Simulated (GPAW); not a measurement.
Wanted: an ASE script for a GPAW 26.7.0 run.

```
Task                : relaxation of cell and atoms
Functional          : PBEsol
Dispersion          : D4
Potentials or basis : PAW data sets generated in the run's folder for this functional
Cutoff              : 600 eV
Basis               : pw
k mesh              : 8 × 8 × 8
Occupations         : fermi-dirac, width 0.05 eV
Spin                : no spin polarisation
Maxiter             : 150
Optimizer           : BFGS
Fmax                : 0.02 eV/Å
Max steps           : 60
Convergence         : density=1e-05 forces=0.0001
```

Al2Pt:

```
Pt Al
1.0
     0.00000    2.95500    2.95500
     2.95500    0.00000    2.95500
     2.95500    2.95500    0.00000
Pt Al
1 2
Direct
  0.00000 0.00000 0.00000
  0.75000 0.75000 0.75000
  0.25000 0.25000 0.25000
```

These files were run (other wordings do the same):

run.py

```python
from ase import Atoms
from ase.calculators.mixing import SumCalculator
from ase.filters import FrechetCellFilter
from ase.io import write
from ase.optimize import BFGS
from dftd4.ase import DFTD4
from gpaw import GPAW, PW, setup_paths

setup_paths.insert(0, '.')

atoms = Atoms(['Pt', 'Al', 'Al'],
              cell=[[0.0, 2.955, 2.955],
                    [2.955, 0.0, 2.955],
                    [2.955, 2.955, 0.0]],
              scaled_positions=[[0.0, 0.0, 0.0],
                                [0.75, 0.75, 0.75],
                                [0.25, 0.25, 0.25]],
              pbc=True)

calc = GPAW(mode=PW(600),
            xc='PBEsol',
            kpts={'size': (8, 8, 8), 'gamma': True},
            occupations={'name': 'fermi-dirac', 'width': 0.05},
            nbands=23,
            convergence={'density': 1e-05, 'forces': 0.0001},
            maxiter=150,
            txt='gpaw.txt')
atoms.calc = SumCalculator([calc, DFTD4(method='pbesol')])
opt = BFGS(FrechetCellFilter(atoms), trajectory='relax.traj', logfile='-')
done = opt.run(fmax=0.02, steps=60)
calc.write('gs.gpw')
write('result.traj', atoms)
print('Converged:', done)
print('Cell:', atoms.cell.cellpar().round(4))
print('Volume:', round(atoms.get_volume(), 4))
print(atoms.get_scaled_positions().round(5))
```

Potentials or basis: PAW data sets generated in the run's folder for this functional, pw.

The run is started by

```sh
$ gpaw-setup -f PBEsol Al Pt
$ OMP_NUM_THREADS=1 python run.py
```

Results of the run:

The relaxed volume is 16.87 Å³/atom, the relaxed cell is a = 4.152 Å, b = 4.152 Å, c = 4.152 Å, α = 60.00°, β = 60.00°, γ = 60.00° and the space group after relaxing (to 0.05 Å) is Fm-3m (No. 225). The energy gained by relaxing is 2.7 meV/atom, the ionic steps are 3 and the pressure after relaxing is 0.1 GPa. The band gap on the k mesh is none (metal or under the smearing width) and the dispersion energy per atom is -0.255 eV.

Caveat: the real-space grid changes only in steps as the cell moves; pairwise dispersion overbinds metals, which lowers pressure and volume.

Wall time 100 s on 1 thread of Arm Neoverse V2, with other jobs on the host, peak memory 0.25 GiB.
